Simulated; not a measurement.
Relax this structure to zero stress and force, keeping its symmetry:

```xyz
4
Lattice="4.3114 0.0000 0.0000 -2.1557 3.7338 0.0000 0.0000 0.0000 7.0888" Properties=species:S:1:pos:R:3 pbc="T T T"
In    2.1557    1.2446    3.5486
In    0.0000    2.4892    0.0042
As    2.1557    1.2446    6.2021
As    0.0000    2.4892    2.6577
```

All numbers below come from DFT PBE, scalar-relativistic, plane waves, PAW.

Plane waves to 420 eV, a k mesh through Γ of 12×12×6 on the computed 4-atom cell and Gaussian smearing (0.10 eV); no spin polarisation.

**Question.** What does it relax to?

**Answer.** The volume goes up by 1.06 Å³/atom to 29.59 Å³/atom, and the energy falls by 6.2 meV/atom. Final structure:
Space group P6_3mc (No. 186). a = 4.365 Å, b = 4.365 Å, c = 7.173 Å, α = 90.00°, β = 90.00°, γ = 120.00°
```json
{"atom": "In", "site": "2b", "symmetry": "3m.", "x": "0.6667", "y": "0.3333", "z": "0.5005"}
{"atom": "As", "site": "2b", "symmetry": "3m.", "x": "0.6667", "y": "0.3333", "z": "0.8750"}
```

This wurtzite form isn't the usual stable structure of the compound.

Run time: a run of the PBE cell relaxation behind this (4 atoms in its input) took 85 s of wall time on one thread of Intel Xeon Platinum 8488C (Sapphire Rapids). The host was shared with other jobs. The program was a development build.
